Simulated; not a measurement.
# BeSiN2, a database entry at a rescaled volume

```yaml
crystal:
  lattice:
    - [4.99287, 0.00000, 0.00000]
    - [0.00000, 5.76533, 0.00000]
    - [0.00000, 0.00000, 4.68891]
  atoms:
    - { symbol: N, position: [0.08300, 0.12500, 0.37600] }
    - { symbol: N, position: [0.91700, 0.87500, 0.87600] }
    - { symbol: N, position: [0.41700, 0.62500, 0.87600] }
    - { symbol: N, position: [0.58300, 0.37500, 0.37600] }
    - { symbol: Be, position: [0.08300, 0.62500, 0.00000] }
    - { symbol: Be, position: [0.91700, 0.37500, 0.50000] }
    - { symbol: Be, position: [0.41700, 0.12500, 0.50000] }
    - { symbol: Be, position: [0.58300, 0.87500, 0.00000] }
    - { symbol: N, position: [0.08300, 0.62500, 0.37600] }
    - { symbol: N, position: [0.91700, 0.37500, 0.87600] }
    - { symbol: N, position: [0.41700, 0.12500, 0.87600] }
    - { symbol: N, position: [0.58300, 0.87500, 0.37600] }
    - { symbol: Si, position: [0.08300, 0.12500, 0.00000] }
    - { symbol: Si, position: [0.91700, 0.87500, 0.50000] }
    - { symbol: Si, position: [0.41700, 0.62500, 0.50000] }
    - { symbol: Si, position: [0.58300, 0.37500, 0.00000] }
```

Method: PBE, no spin polarisation; PAW, plane waves to 420 eV, 5×5×6 Γ-centred mesh, fermi-dirac occupations (width 0.1 eV), atoms fixed.

**Forces.** The largest is on N9 (and as large on other atoms): 0.52 eV/Å, components (0.32, 0.30, 0.28). It makes 126° with the line to a nearest neighbour, Be6 at 1.76 Å.
**Electronic structure.** The gap on the k mesh is 5.10 eV; the mesh may miss the band edges, so the true gap of this level can be smaller.
**Stress.** The pressure is 0.1 GPa (compression positive), so with the atoms held at these fractions the cell is close to zero pressure. The principal stresses -0.6, -0.3, 1.3 GPa differ, so its shape would change too.
**Charges.** Bader charges in e: Be +1.70, Si +3.07, N -2.38. In the mean Si gives up most and N takes most.
**Formation energy.** -1.19 eV an atom against the elements' usual phases (free molecules for gases, crystals otherwise, with no correction for O₂ or N₂), so it is bound against them; other compounds may still compete. Relaxing would lower it.

Origin: a database entry at a rescaled volume. Caveats: an odd or shifted mesh can miss the band edges, so this level's true gap may be smaller.

The run behind this (16 atoms in its input) took 5.5 min of wall time on one thread (processor not recorded). The program was a development build.
